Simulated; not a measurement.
FeSb2:

```xyz
6
Lattice="5.8230 0.0000 0.0000 0.0000 6.5230 0.0000 0.0000 0.0000 3.1940" Properties=species:S:1:pos:R:3 pbc="T T T"
Sb    1.8156    0.9374    1.5970
Sb    4.0074    5.5856    1.5970
Sb    4.7271    2.3241    0.0000
Sb    1.0959    4.1989    0.0000
Fe    2.9115    3.2615    1.5970
Fe    0.0000    0.0000    0.0000
```

```yaml
Program: an electronic-structure code
Task: relaxation of cell and atoms
Functional: RPBE
Potentials_or_basis: built-in PAW
Cutoff: "420 eV (not typed: the program's choice for these potentials)"
k_mesh: 5 × 4 × 8
Occupations: fermi-dirac, width 0.05 eV
Spin: collinear spin, ferromagnetic start
Starting_moments: "[0.0, 0.0, 0.0, 0.0, 3.0, 3.0] μB"
```

At the start: volume 20.22 Å³/atom.

**Question.** How do energy, volume and symmetry change on relaxing?

**Answer.** It ends after 7 steps and the volume is 21.30 Å³/atom (+5.4 %); space group Pnnm (No. 58, to 0.05 Å); moment 2.08 μB per cell.

The path:
| step | energy change (eV) | largest force (eV/Å) | volume (Å³) |
| --- | --- | --- | --- |
| 1 | 0.0000 | 0.3272 | 121.32 |
| 2 | -0.0349 | 0.3403 | 131.02 |
| 3 | -0.1120 | 0.1005 | 128.07 |
| 4 | -0.1171 | 0.0504 | 127.77 |
| 5 | -0.1177 | 0.0090 | 127.90 |
| 6 | -0.1178 | 0.0030 | 127.83 |
| 7 | -0.1204 | 0.0030 | 127.83 |

Final structure:
```cif
data_structure
_symmetry_space_group_name_H-M 'P 1'
_symmetry_Int_Tables_number 1
_cell_length_a 5.7919
_cell_length_b 6.5678
_cell_length_c 3.3603
_cell_angle_alpha 90.000
_cell_angle_beta 90.000
_cell_angle_gamma 90.000
_cell_volume 127.83
loop_
_atom_site_label
_atom_site_type_symbol
_atom_site_fract_x
_atom_site_fract_y
_atom_site_fract_z
_atom_site_occupancy
Sb1 Sb 0.30155 0.14464 0.50000 1
Sb2 Sb 0.69845 0.85536 0.50000 1
Sb3 Sb 0.80155 0.35536 0.00000 1
Sb4 Sb 0.19845 0.64464 0.00000 1
Fe1 Fe 0.50000 0.50000 0.50000 1
Fe2 Fe 0.00000 0.00000 0.00000 1
```

Caveat: the plane-wave basis is chosen anew once the cell has moved, so the energies of steps on either side of that aren't comparable; only a ferromagnetic start was run, and an antiferromagnetic order may lie lower in energy; the PAW data sets come from PBE, with cores solved anew for the run's functional, which leaves a small shift of forces and pressure.

Run time: the RPBE cell relaxation behind this (6 atoms in its input) took 2.6 min of wall time on 2 threads of Arm Neoverse V2, with a peak memory of 0.76 GiB. Command: `dft run input.yaml --threads 2 --pin off --max-ram 5632MiB --backend cpu --events-out ev --progress --plain --runs-dir out`. The host was shared with other jobs. The program was a development build.
